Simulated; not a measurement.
YbSe:

```
Yb Se
1.0
     0.00000    2.93350    2.93350
     2.93350    0.00000    2.93350
     2.93350    2.93350    0.00000
Yb Se
1 1
Direct
  0.00000 0.00000 0.00000
  0.50000 0.50000 0.50000
```

Base run:

```yaml
Program: an electronic-structure code
Functional: PBE
Potentials_or_basis: built-in PAW
Cutoff: "420 eV (not typed: the program's choice for these potentials)"
k_mesh: 7 × 7 × 7
Occupations: fermi-dirac, width 0.05 eV
Spin: collinear spin, ferromagnetic start
Starting_moments: "[2.0, 0.0] μB"
Fixed_moment: 2 μB
```

Its results: pressure -2.5 GPa; site moments Yb +1.05; Se +0.26 μB.

The run is repeated on the same cell with these changes: fixed moment from 2 μB to 0.8 μB; moments at the start from [2.0, 0.0] to [0.8, 0.0]. What comes out?

Pressure -1.4 GPa; site moments Yb +0.50; Se +0.03 μB.

Caveats: the total moment is fixed, so each spin has its own Fermi level; the thresholds are loose for stress.

Time and hardware: of two timed runs behind this (PBE single point; inputs of 2 atoms), the shorter took 2.9 s of wall time and the longer 4.3 s, on 2 threads of Arm Neoverse V2. The hosts were shared, so the times are rough. The program was a development build.
